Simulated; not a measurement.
# LuN: response to strain, displacements and fields, part 2 of 3

The task, for LuN: relax the cell, relax to small forces and stress, compute the phonons at Γ and, if it has a gap, its response to an electric field and compute the elastic constants.

DFT LDA, scalar-relativistic, plane waves, PAW. Earlier steps stand in the parts before.

### Step 4. The relaxation

File input.yaml:

```yaml
crystal:
  lattice:
    - [0.0, 2.3293637688, 2.3293637688]
    - [2.3293637688, 0.0, 2.3293637688]
    - [2.3293637688, 2.3293637688, 0.0]
  atoms:
    - { symbol: Lu, position: [0.0, 0.0, 0.0] }
    - { symbol: "N", position: [0.5, 0.5, 0.5] }
basis:
  ecutwfc: 420
kpoints:
  mp_grid: { grid: [16, 16, 16] }
hamiltonian:
  xc: lda
scf:
  occupations: { method: gaussian, width: 0.1 }
output:
  forces: true
  stress: true
  eigenvalues: true
  write_density: true
  write_potential: true
  elf: true
  volumetric_format: npy
relax:
  adjacent_minimum: "off"
  f_tol: 0.005
  max_steps: 80
  cell: { stress_tol: 0.05 }
```

Command:

```sh
> dft run input.yaml --threads 1 --pin off --max-ram 2560MiB --backend cpu --events-out ev --progress --plain --runs-dir out
```

The log of the run:

```text
Warning: RAYON_NUM_THREADS=1 ignored (pool sized by the plan → 1); use --threads N
Engine: dft, x86_64-unknown-linux-gnu
Pseudopotentials: kind: paw
Pseudopotential: Lu, paw, valence charge 25, recommended cutoff 420 eV (normal), Lu.paw
Pseudopotential: N, paw, valence charge 5, recommended cutoff 420 eV (normal), N.paw
Functional definition: SPW92
  exchange = slater_x
  correlation = pw_c
Crystal: 2 atoms, lattice volume = 25.278 Å³
Basis set: ecut = 420 eV, 531 PW (Γ)
Bands: 19, of which v1, the nominal top of the filled ones, is band 15 counted from 1 (14 counted from 0)
Symmetry: 48 space group operations
Space group: Fm-3m (ITA 225), of the structure as read, at distance tolerance 2.9e-5 Å
k-points: 145 of 4096
Non-local potential: Lu, projectors of the file, l = 0: 3, l = 1: 2, l = 2: 2, l = 3: 3
Non-local potential: N, projectors of the file, l = 0: 2, l = 1: 2, l = 2: 1
PAW form: soft (Blöchl's): semilocal exchange-correlation on the pseudo side does not see the compensation charge
PAW frozen core: Lu, regenerated for the run's functional, and the local potential with it (the file was generated under x = pbe(κ = 0.804, μ = 0.2195149727645171), c = pbe(β = 0.06672455060314922))
PAW frozen core: N, regenerated for the run's functional, and the local potential with it (the file was generated under x = pbe(κ = 0.804, μ = 0.2195149727645171), c = pbe(β = 0.06672455060314922))
PAW one-centre angular grid: Lu, 590 points (default); XC on 64 Gauss nodes
PAW one-centre angular grid: N, 110 points (default); XC on 64 Gauss nodes
Initial density: superposition of atomic densities (neutral atoms: chi_scale 0, normalization atom), corrected by the library's trained network
Initial wavefunctions: pseudopotential atomic-orbital guess
Functional: x = slater, c = lda
SCF iter   1: F=—  HF=-14870.900496 eV  |F-HF|=—  |Δ(HF+E_count)|=         —  Δρ=1.38e-2  dr2=5.73e-2  ethr=1.77e-3  ⟨swp⟩=5.6  Hψ=16069  notcnv=0
preconditioner: auto → Kerker (q_TF=auto, 2.807 Å⁻¹)  [metal: Δε(μ)=0.052 eV  Ē_g=14.551 eV  σ=0.100 eV  W_gap=0.29  n_scr=14 (ndim 8)  ℏωp=39.1 eV  f_vac=0.000  D(μ)=0.11/eV (n_scr^D=0)]
SCF iter   2: F=—  HF=-14870.885282 eV  |F-HF|=—  |Δ(HF+E_count)|=   1.52e-2  Δρ=3.69e-3  dr2=2.18e-3  ethr=1.91e-4  ⟨swp⟩=2.5  Hψ=6468  notcnv=0
SCF iter   3: F=—  HF=-14870.884989 eV  |F-HF|=—  |Δ(HF+E_count)|=   2.94e-4  Δρ=2.08e-3  dr2=4.83e-4  ethr=7.26e-6  ⟨swp⟩=2.2  Hψ=4684  notcnv=0
SCF iter   4: F=—  HF=-14870.885120 eV  |F-HF|=—  |Δ(HF+E_count)|=   1.31e-4  Δρ=1.23e-3  dr2=2.57e-4  ethr=1.61e-6  ⟨swp⟩=3.5  Hψ=6644  notcnv=0
SCF iter   5: F=—  HF=-14870.884812 eV  |F-HF|=—  |Δ(HF+E_count)|=   3.08e-4  Δρ=2.77e-4  dr2=1.39e-5  ethr=8.57e-7  ⟨swp⟩=3.1  Hψ=6020  notcnv=0
SCF iter   6: F=—  HF=-14870.884811 eV  |F-HF|=—  |Δ(HF+E_count)|=   1.33e-6  Δρ=1.86e-4  dr2=4.58e-6  ethr=4.63e-8  ⟨swp⟩=2.7  Hψ=5620  notcnv=0
SCF iter   7: F=-14870.884809 eV  HF=-14870.884810 eV  |F-HF|=3.54e-8  |Δ(HF+E_count)|=   1.39e-6  Δρ=2.83e-5  dr2=9.37e-8  ethr=3.33e-10  ⟨swp⟩=13.8  Hψ=32291  notcnv=0
SCF 1 converged in 7 iterations: F = -14870.884809 eV  dr2 = 9.37e-8
  Residual-converged pass: ⟨swp⟩=1.0  Hψ=3341  notcnv=0  max |occ|·‖R‖ = 7.0e-9 eV (tolerance 1.0e-8 eV)  dr2=9.37e-8  dr2_onsite=3.95e-8  max |Δocc| = 3.0e-12
relax step   1: F+E_penalty+E_count = -14870.88480947 eV  Δ(F+E_penalty+E_count) = +0.000e0 eV  max|allowed force component| = 6.179e-30 eV/Å  Δτ_max = 0.0000 Å  P = -0.309 GPa  Ω = 25.278 Å³  (7 SCF iters, dr2 threshold 1.00e-7 eV, accepted)
Crystal: 2 atoms, lattice volume = 25.219 Å³
Initial density: handed on by an earlier stage of this run
Initial wavefunctions: those handed on with the density
iter 1 solved again at ethr=8.48e-8 eV; its pass at ethr=3.10e-3 eV (dr2=2.54e-5 eV) is discarded
SCF iter   1: F=—  HF=-14870.885040 eV  |F-HF|=—  |Δ(HF+E_count)|=         —  Δρ=3.39e-4  dr2=2.32e-5  ethr=8.48e-8  ⟨swp⟩=3.1  Hψ=18913  notcnv=0
preconditioner: auto → Kerker (q_TF=auto, 2.808 Å⁻¹)  [metal: Δε(μ)=0.031 eV  Ē_g=14.556 eV  σ=0.100 eV  W_gap=0.18  n_scr=14 (ndim 8)  ℏωp=39.1 eV  f_vac=0.000  D(μ)=0.09/eV (n_scr^D=0)]
SCF iter   2: F=—  HF=-14870.885035 eV  |F-HF|=—  |Δ(HF+E_count)|=   5.20e-6  Δρ=5.68e-5  dr2=7.36e-7  ethr=7.72e-8  ⟨swp⟩=2.8  Hψ=6037  notcnv=0
SCF iter   3: F=—  HF=-14870.885034 eV  |F-HF|=—  |Δ(HF+E_count)|=   1.09e-6  Δρ=7.41e-5  dr2=5.84e-7  ethr=6.67e-10  ⟨swp⟩=15.5  Hψ=35027  notcnv=0
SCF iter   4: F=-14870.885034 eV  HF=-14870.885034 eV  |F-HF|=1.14e-7  |Δ(HF+E_count)|=   2.50e-7  Δρ=3.69e-5  dr2=1.80e-7  ethr=6.67e-10  ⟨swp⟩=10.0  Hψ=26099  notcnv=0
SCF 2 converged in 4 iterations: F = -14870.885034 eV  dr2 = 1.80e-7
relax step   2: F+E_penalty+E_count = -14870.88503369 eV  Δ(F+E_penalty+E_count) = -2.242e-4 eV  max|allowed force component| = 7.363e-30 eV/Å  Δτ_max = 0.0000 Å  P = +0.161 GPa  Ω = 25.219 Å³  energy of the carried Pulay correction = +1.977e-4 eV  (4 SCF iters, dr2 threshold 2.00e-7 eV, accepted)
Crystal: 2 atoms, lattice volume = 25.239 Å³
iter 1 solved again at ethr=6.86e-9 eV; its pass at ethr=3.10e-3 eV (dr2=2.06e-6 eV) is discarded
SCF iter   1: F=—  HF=-14870.884977 eV  |F-HF|=—  |Δ(HF+E_count)|=         —  Δρ=8.74e-5  dr2=1.87e-6  ethr=6.86e-9  ⟨swp⟩=3.1  Hψ=19095  notcnv=0
preconditioner: auto → Kerker (q_TF=auto, 2.808 Å⁻¹)  [metal: Δε(μ)=0.031 eV  Ē_g=14.556 eV  σ=0.100 eV  W_gap=0.17  n_scr=14 (ndim 8)  ℏωp=39.1 eV  f_vac=0.000  D(μ)=0.09/eV (n_scr^D=0)]
SCF iter   2: F=—  HF=-14870.884976 eV  |F-HF|=—  |Δ(HF+E_count)|=   3.91e-7  Δρ=7.54e-6  dr2=6.28e-9  ethr=2.16e-10  ⟨swp⟩=11.9  Hψ=29628  notcnv=0
SCF iter   3: F=-14870.884976 eV  HF=-14870.884976 eV  |F-HF|=6.23e-8  |Δ(HF+E_count)|=   5.55e-8  Δρ=1.48e-5  dr2=3.48e-8  ethr=2.09e-11  ⟨swp⟩=12.3  Hψ=28453  notcnv=0
SCF 3 converged in 3 iterations: F = -14870.884976 eV  dr2 = 3.48e-8
  Residual-converged pass: ⟨swp⟩=1.1  Hψ=3349  notcnv=0  max |occ|·‖R‖ = 7.1e-9 eV (tolerance 1.0e-8 eV)  dr2=3.48e-8  dr2_onsite=3.30e-8  max |Δocc| = 1.5e-11
relax step   3: F+E_penalty+E_count = -14870.88497635 eV  Δ(F+E_penalty+E_count) = +5.734e-5 eV  max|allowed force component| = 8.415e-30 eV/Å  Δτ_max = 0.0000 Å  P = +0.004 GPa  Ω = 25.239 Å³  energy of the carried Pulay correction = +1.299e-4 eV  (3 SCF iters, dr2 threshold 6.49e-8 eV, accepted)
Initial wavefunctions: pseudopotential atomic-orbital guess (no wavefunctions were taken with the density)
iter 1 solved again at ethr=2.31e-8 eV; its pass at ethr=3.10e-3 eV (dr2=6.94e-6 eV) is discarded
SCF iter   1: F=—  HF=-14870.884838 eV  |F-HF|=—  |Δ(HF+E_count)|=         —  Δρ=1.84e-5  dr2=4.07e-8  ethr=2.31e-8  ⟨swp⟩=5.9  Hψ=30047  notcnv=0
preconditioner: auto → Kerker (q_TF=auto, 2.808 Å⁻¹)  [metal: Δε(μ)=0.032 eV  Ē_g=14.555 eV  σ=0.100 eV  W_gap=0.18  n_scr=14 (ndim 8)  ℏωp=39.1 eV  f_vac=0.000  D(μ)=0.09/eV (n_scr^D=0)]
SCF iter   2: F=—  HF=-14870.884839 eV  |F-HF|=—  |Δ(HF+E_count)|=   9.45e-7  Δρ=6.65e-6  dr2=3.24e-9  ethr=1.36e-10  ⟨swp⟩=3.3  Hψ=7189  notcnv=0
SCF iter   3: F=—  HF=-14870.884839 eV  |F-HF|=—  |Δ(HF+E_count)|=   9.25e-9  Δρ=5.57e-6  dr2=2.32e-9  ethr=1.08e-11  ⟨swp⟩=3.4  Hψ=7080  notcnv=0
SCF iter   4: F=—  HF=-14870.884839 eV  |F-HF|=—  |Δ(HF+E_count)|=  6.73e-11  Δρ=1.38e-6  dr2=1.57e-10  ethr=7.73e-12  ⟨swp⟩=2.4  Hψ=4853  notcnv=0
SCF iter   5: F=—  HF=-14870.884839 eV  |F-HF|=—  |Δ(HF+E_count)|=  2.04e-10  Δρ=5.13e-7  dr2=3.11e-11  ethr=1.00e-12  ⟨swp⟩=2.7  Hψ=5031  notcnv=0
SCF iter   6: F=-14870.884839 eV  HF=-14870.884839 eV  |F-HF|=3.64e-12  |Δ(HF+E_count)|=  3.64e-12  Δρ=7.33e-8  dr2=3.44e-13  ethr=1.00e-12  ⟨swp⟩=9.8  Hψ=20951  notcnv=0
SCF 4 converged in 6 iterations: F = -14870.884839 eV  dr2 = 3.44e-13
relax step   4: F+E_penalty+E_count = -14870.88483859 eV  Δ(F+E_penalty+E_count) = +1.378e-4 eV  max|allowed force component| = 3.090e-30 eV/Å  Δτ_max = 0.0000 Å  P = -0.004 GPa  Ω = 25.239 Å³  stress off target by 3.66e-3 GPa  SCF on the basis re-selected at this cell (its energy is not comparable with the rows above)  (6 SCF iters)
basis re-selected at this cell: Δ(F+E_penalty+E_count) = +1.378e-4 eV, ΔP = -0.008 GPa vs the last step (what re-selecting the basis moved, of the pressure what is left beyond the Pulay correction that the steps carried, after the strain that the cell walked since its last selection, with what the two solves' SCF thresholds leave and, on support functions, any second-order correction that the steps lacked; it is no measure of the basis error at this ecutwfc). This SCF's stress stands 3.66e-3 GPa from its target on what of the cell is left free (relax.cell.stress_tol is 5.00e-2 GPa) and its largest allowed force component is 3.09e-30 eV/Å (relax.f_tol is 5.00e-3 eV/Å): within both
SCF converged after 6 iterations
Free energy (F): -14870.884839 eV
Harris-Foulkes:  -14870.884839 eV  (|F-HF|=3.64e-12)
Internal energy: -14870.884406 eV  (E = F + TS)
E sigma→0 (E₀):  -14870.884622 eV
Entropy (-TS):   -0.000432 eV (-0.216 meV/atom)
Fermi energy:    17.607026 eV
--- Per-component energies (eV) ---
  E_band       = 183.794991
  E_kinetic    = 556.706039
  E_local      = -6007.767935  (includes V_loc(G=0)·N_el)
  E_nonlocal   = 632.084889
  E_hartree    = 2508.562105
  E_xc         = -279.544322
  E_vxc        = -338.703339  (∫ρ·V_xc dr)
  E_paw        = -7254.035768  (= ΣΔE_a)
  E_vpaw       = 324.351025  (= ΣTr[D̂ρ^β])
  E_aug_tail   = 0.000108  (compensation charges beyond the density's cutoff)
  E_ewald      = -5029.288202
  E_core_change = 2.398679  (= ΣΔE_core)
  E_smearing   = -0.000432  (= −TS)
  E_closure    = 0.000000  (closes the sum)
  Σ components = -14870.884839   (vs F -14870.884839, Δ=0.00e0)
--- Forces (eV/Å), atoms counted from 1 ---
  atom   1  Lu     0.00000000     0.00000000    -0.00000000
  atom   2  N      0.00000000    -0.00000000     0.00000000
  max |Σ_I F_I| component: 9.60e-30 eV/Å
--- Stress (GPa, compression-positive) ---
       -0.003660      -0.000000      -0.000000
       -0.000000      -0.003660      -0.000000
       -0.000000      -0.000000      -0.003660
  P = ⅓ Tr σ = -0.0037 GPa (-0.037 kbar)
--- Band table (eV; the first three rows and the last of 145) ---
  k-point 0: bands = ["-36.7237", "-7.1475", "-7.1475", "-7.1475", "3.5067", "14.0877", "14.0877", "14.0877", "14.3369", "14.5499", "14.5499", "14.5499", "17.7307", "17.7307", "17.7307", "20.7391", "20.7391", "20.7391", "21.6220"]
  k-point 1: bands = ["-36.7213", "-7.1943", "-7.1510", "-7.1510", "3.5942", "14.0656", "14.0909", "14.0909", "14.3396", "14.5440", "14.5440", "14.5501", "17.3960", "17.5448", "17.5448", "20.8051", "20.8668", "20.8668", "21.9103"]
  k-point 2: bands = ["-36.7143", "-7.3244", "-7.1608", "-7.1608", "3.8432", "13.9922", "14.1010", "14.1010", "14.3477", "14.5279", "14.5279", "14.5506", "16.6540", "17.0918", "17.0918", "20.9201", "21.2161", "21.2161", "22.6359"]
  k-point 144: bands = ["-36.6374", "-7.7535", "-7.7535", "-7.5376", "5.0311", "13.8605", "14.3524", "14.3524", "14.4713", "14.4713", "14.4985", "14.5375", "15.1963", "15.3660", "15.3660", "21.8902", "21.8902", "26.3456", "26.8151"]
--- Relaxed structure (3 steps of the walk, 3 accepted, 1 SCFs on fresh bases) ---
  F+E_penalty+E_count = -14870.88483859 eV   max|allowed force component| = 3.090e-30 eV/Å   (the final SCF, on the basis selected at the relaxed cell)
  cell:  # Å, volume = 25.2392 Å³
    - [3.261038101053177e-33, 2.3281721190341176, 2.3281721190341176]
    - [2.3281721190341176, 1.196977032171012e-33, 2.3281721190341176]
    - [2.3281721190341176, 2.3281721190341176, 7.893472695393648e-34]
  atoms:
    - { symbol: Lu, position: [-4.37356236170393e-38, 6.055701731864214e-38, 2.6914229916219765e-38] }
    - { symbol: N, position: [0.5, 0.5, 0.5] }
```

Run time: 24 s. Hardware: 1 thread of Intel Xeon Platinum 8259CL at 2.50GHz (Skylake/Cascade Lake), shared host; peak memory 0.42 GiB.

The steps of the relaxation:

```csv
step,E - E(step 1) (eV/cell),largest force component (eV/Å),pressure (GPa),volume (Å³)
1,0.0000,0.0000,-0.31,25.28
2,-0.0002,0.0000,0.16,25.22
3,-0.0002,0.0000,0.00,25.24
4,0.0000,0.0000,0.00,25.24
```

Step 1 is the start. Step 4 repeats the geometry before it on a plane-wave basis chosen anew for that cell, so its energy need not be comparable with the rows above.

Lengths and angles in the start's conventional setting:

|  | before | after | change |
| --- | --- | --- | --- |
| a (Å) | 4.659 | 4.656 | -0.1 % |
| b (Å) | 4.659 | 4.656 | -0.1 % |
| c (Å) | 4.659 | 4.656 | -0.1 % |
| volume (Å³/atom) | 12.64 | 12.62 | -0.2 % |
| shortest distance (Å) | 2.329 | 2.328 | -0.1 % |
| space group (0.01 Å) | Fm-3m | Fm-3m | same |

The run keeps the 48 symmetry operations of the start, so it could not have lowered the symmetry.

Axes a, b and c in the maps are those of this run's conventional cell (a, b, c = 4.656, 4.656, 4.656 Å).

Density in a lattice plane of the grid's cell (edges 4.66 and 4.66 Å, at 0.000 of the third edge), which holds Lu and N.

Values in e/Å³, 12 rows by 12 columns:
```
19.58  8.86  1.29  0.34  0.64  1.92  2.98  1.91  0.64  0.34  1.29  8.87
 2.33  1.29  0.35  0.19  0.31  0.64  0.88  0.64  0.31  0.19  0.35  1.29
 0.44  0.34  0.19  0.14  0.19  0.34  0.44  0.34  0.19  0.14  0.19  0.34
 0.88  0.64  0.31  0.19  0.35  1.29  2.33  1.29  0.35  0.19  0.31  0.64
 2.98  1.92  0.64  0.34  1.29  8.86 19.58  8.87  1.29  0.34  0.64  1.91
 3.59  2.98  0.88  0.44  2.33 19.58 47.38 19.58  2.33  0.44  0.88  2.98
 2.98  1.91  0.64  0.34  1.29  8.87 19.58  8.86  1.29  0.34  0.64  1.92
 0.88  0.64  0.31  0.19  0.35  1.29  2.33  1.29  0.35  0.19  0.31  0.64
 0.44  0.34  0.19  0.14  0.19  0.34  0.44  0.34  0.19  0.14  0.19  0.34
 2.33  1.29  0.35  0.19  0.31  0.64  0.88  0.64  0.31  0.19  0.35  1.29
19.58  8.87  1.29  0.34  0.64  1.91  2.98  1.92  0.64  0.34  1.29  8.86
47.38 19.58  2.33  0.44  0.88  2.98  3.59  2.98  0.88  0.44  2.33 19.58
```
Columns run along the first of these edges and rows up along the second, over one cell in 12 and 12 even steps from the bottom left corner. Atoms in the plane (fractional): Lu at (0.00, 0.00), Lu at (0.50, 0.50), N at (0.00, 0.50), N at (0.50, 1.00).

ELF in the same plane.

Values, 12 rows by 12 columns:
```
0.87 0.86 0.52 0.13 0.74 0.79 0.61 0.79 0.74 0.13 0.52 0.86
0.68 0.52 0.14 0.12 0.55 0.74 0.77 0.74 0.55 0.12 0.15 0.52
0.15 0.13 0.12 0.11 0.12 0.13 0.15 0.13 0.12 0.10 0.12 0.13
0.77 0.74 0.55 0.12 0.14 0.52 0.68 0.52 0.15 0.12 0.55 0.74
0.61 0.79 0.74 0.13 0.52 0.86 0.87 0.86 0.52 0.13 0.74 0.79
0.06 0.61 0.77 0.15 0.68 0.87 0.79 0.87 0.68 0.15 0.77 0.61
0.61 0.79 0.74 0.13 0.52 0.86 0.87 0.86 0.52 0.13 0.74 0.79
0.77 0.74 0.55 0.12 0.15 0.52 0.68 0.52 0.14 0.12 0.55 0.74
0.15 0.13 0.12 0.10 0.12 0.13 0.15 0.13 0.12 0.11 0.12 0.13
0.68 0.52 0.15 0.12 0.55 0.74 0.77 0.74 0.55 0.12 0.14 0.52
0.87 0.86 0.52 0.13 0.74 0.79 0.61 0.79 0.74 0.13 0.52 0.86
0.79 0.87 0.68 0.15 0.77 0.61 0.06 0.61 0.77 0.15 0.68 0.87
```
Columns run along the first of these edges and rows up along the second, over one cell in 12 and 12 even steps from the bottom left corner. Atoms in the plane (fractional): Lu at (0.00, 0.00), Lu at (0.50, 0.50), N at (0.00, 0.50), N at (0.50, 1.00).

Both are smooth fields of the valence electrons: close to the nuclei they are not physical.

The highest ELF values outside the cores: 0.83 in the shell around N, 0.7 Å from N.

### Step 5. Tight relaxation for the response runs, with the smearing for a metal

Response functions are second derivatives at a minimum, so forces and stress are first brought close to zero on the mesh and occupations that the response runs use.

File input.yaml:

```yaml
crystal:
  lattice:
    - [0.0, 2.328172119, 2.328172119]
    - [2.328172119, 0.0, 2.328172119]
    - [2.328172119, 2.328172119, 0.0]
  atoms:
    - { symbol: Lu, position: [0.0, 0.0, 0.0] }
    - { symbol: "N", position: [0.5, 0.5, 0.5] }
basis:
  ecutwfc: 420
kpoints:
  mp_grid: { grid: [16, 16, 16] }
hamiltonian:
  xc: lda
scf:
  occupations: { method: fermi_dirac, width: 0.15 }
output:
  forces: true
  stress: true
  eigenvalues: true
relax:
  adjacent_minimum: "off"
  f_tol: 0.001
  max_steps: 60
  cell: { stress_tol: 0.01 }
```

Command:

```sh
> dft run input.yaml --threads 1 --pin off --max-ram 2560MiB --backend cpu --events-out ev --progress --plain --runs-dir out
```

The log of the run, cut to the lines that bear on the results:

```text
Warning: RAYON_NUM_THREADS=1 ignored (pool sized by the plan → 1); use --threads N
[...]
[... 4 set-up lines as earlier in the session ...]
[...]
Crystal: 2 atoms, lattice volume = 25.239 Å³
Basis set: ecut = 420 eV, 531 PW (Γ)
[...]
  cell:  # Å, volume = 25.2274 Å³
    - [2.140056253816148e-33, 2.3278090447301047, 2.3278090447301047]
    - [2.3278090447301047, 2.9298389189149644e-33, 2.3278090447301047]
    - [2.3278090447301047, 2.3278090447301047, 9.935975464146402e-34]
  atoms:
    - { symbol: Lu, position: [-1.413720298093533e-37, 7.741801632289848e-38, 2.524500532383003e-37] }
    - { symbol: N, position: [0.49999999999999994, 0.49999999999999994, 0.49999999999999994] }
```

Wall time 22 s (1 thread of Intel Xeon Platinum 8259CL at 2.50GHz (Skylake/Cascade Lake), shared host); peak memory 0.4 GiB.

The steps of the relaxation:

| step | E - E(step 1) (eV/cell) | largest force component (eV/Å) | pressure (GPa) | volume (Å³) |
| --- | --- | --- | --- | --- |
| 1 | 0.0000 | 0.0000 | -0.09 | 25.24 |
| 2 | -0.0001 | 0.0000 | 0.05 | 25.22 |
| 3 | 0.0000 | 0.0000 | 0.00 | 25.23 |
| 4 | 0.0000 | 0.0000 | 0.00 | 25.23 |

Step 1 is the start. Step 4 repeats the geometry before it on a plane-wave basis chosen anew for that cell, so its energy need not be comparable with the rows above.

Lengths and angles in the start's conventional setting:

|  | before | after | change |
| --- | --- | --- | --- |
| a (Å) | 4.656 | 4.656 | 0.0 % |
| b (Å) | 4.656 | 4.656 | 0.0 % |
| c (Å) | 4.656 | 4.656 | 0.0 % |
| volume (Å³/atom) | 12.62 | 12.61 | 0.0 % |
| shortest distance (Å) | 2.328 | 2.328 | 0.0 % |
| space group (0.01 Å) | Fm-3m | Fm-3m | same |

Forces and stress were held to the start's 48 operations: a distortion of lower symmetry was not tested.

### Step 6. Phonons at the zone centre

File input.yaml:

```yaml
crystal:
  lattice:
    - [0.0, 2.3278090447, 2.3278090447]
    - [2.3278090447, 0.0, 2.3278090447]
    - [2.3278090447, 2.3278090447, 0.0]
  atoms:
    - { symbol: Lu, position: [0.0, 0.0, 0.0] }
    - { symbol: "N", position: [0.5, 0.5, 0.5] }
basis:
  ecutwfc: 420
kpoints:
  mp_grid: { grid: [16, 16, 16] }
hamiltonian:
  xc: lda
scf:
  occupations: { method: fermi_dirac, width: 0.15 }
output:
  eigenvalues: true
phonons:
  method: dfpt
  eigenvectors: true
```

Command:

```sh
> dft run input.yaml --threads 1 --pin off --max-ram 2560MiB --backend cpu --events-out ev --progress --plain --runs-dir out
```

The log of the run, cut to the lines that bear on the results:

```text
Warning: RAYON_NUM_THREADS=1 ignored (pool sized by the plan → 1); use --threads N
[...]
[... 4 set-up lines as earlier in the session ...]
[...]
Crystal: 2 atoms, lattice volume = 25.227 Å³
[...]
  k mesh reduced under 8 symmetry operations, with k and −k counted as one. Each operation leaves every solved perturbation unchanged. A smaller set is not used because it would not reduce the number of displacements times k-points to solve
  ASR residual: 6.658e-5 → 0.000e0 eV/Å²; symmetrization residual: 1.882e-7 eV/Å²
  ASR residual per site (eV/Å²): 2.77e-5 6.66e-5
  Γ frequencies (cm⁻¹): 0.00 0.00 0.00 258.61 258.61 258.61
  non-analytic LO–TO correction: not included (Born effective charges unavailable; polar crystals: no LO–TO splitting at Γ)
```

Run time: 61 s. Hardware: 1 thread of Intel Xeon Platinum 8259CL at 2.50GHz (Skylake/Cascade Lake), shared host; peak memory 0.88 GiB.

Optical levels at the zone centre, without the three acoustic modes (i: imaginary):

```csv
cm⁻¹,THz,modes
259,7.75,3
```

Displacements in the lowest optical mode (259 cm⁻¹), eigenvector over the root of the mass, scaled so that the longest move is 1. It is one member of a degenerate level, so its direction within the level is arbitrary.

```
atom     x      y      z
 Lu1  0.00   0.08   0.02
  N2  0.00  -0.95  -0.30
```

(Continued in part 3 of 3.)
